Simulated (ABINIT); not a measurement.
Ca:

```
Ca
1.0
     3.46297   -3.66949    0.00000
     3.46297    3.66949    0.00000
     0.00000    0.00000    7.00912
Ca
4
Direct
  0.66179 0.33821 0.30349
  0.33821 0.66179 0.69651
  0.83821 0.16179 0.80349
  0.16179 0.83821 0.19651
```

This isn't the form of Ca at room conditions, which is fcc.

| Property | Result |
| --- | --- |
| Program | ABINIT 10.8.3 (patched build) |
| Task | single point |
| Functional | PBE |
| Potentials or basis | JTH PAW PBE v2.0 |
| Cutoff | 517 eV |
| k mesh | 5 × 5 × 4 |
| Occupations | fermi-dirac, width 0.05 eV |
| Spin | no spin polarisation |

On this cell: pressure -0.3 GPa; largest force 0.035 eV/Å; band gap on the k mesh none (metal or under the smearing width).

The same run follows on a disturbed copy (atoms moved at random, drawn with an rms of 0.05 Å):

```
CELL_PARAMETERS angstrom
3.46297 -3.66949 0.00000
3.46297 3.66949 0.00000
0.00000 0.00000 7.00912
ATOMIC_POSITIONS crystal
Ca 0.66792 0.33727 0.30163
Ca 0.33432 0.65443 0.69168
Ca 0.82609 0.15782 0.80433
Ca 0.16004 0.84447 0.19873
```

**Question.** What changes?

**Answer.** The energy (extrapolated to zero smearing) moves by +1.1 meV/atom; pressure -0.3 GPa; largest force 0.143 eV/Å; band gap on the k mesh none (metal or under the smearing width).

Forces in eV/Å, atoms in the order of the input:
```
Ca   0.014  0.062  0.057
Ca  -0.054  0.096  0.028
Ca   0.020 -0.052  0.009
Ca   0.020 -0.105 -0.095
```

Stress tensor (GPa, compression positive):
```
-0.17 -0.02  0.02
-0.02 -0.63 -0.02
 0.02 -0.02 -0.16
```

Time and hardware: of two timed runs behind this (PBE single point; inputs of 4 atoms), the shorter took 1.8 min of wall time and the longer 3.7 min, on one thread of Arm Neoverse V1. Launch command: `abinit run.abi > log 2>&1`. The hosts were shared with other jobs.
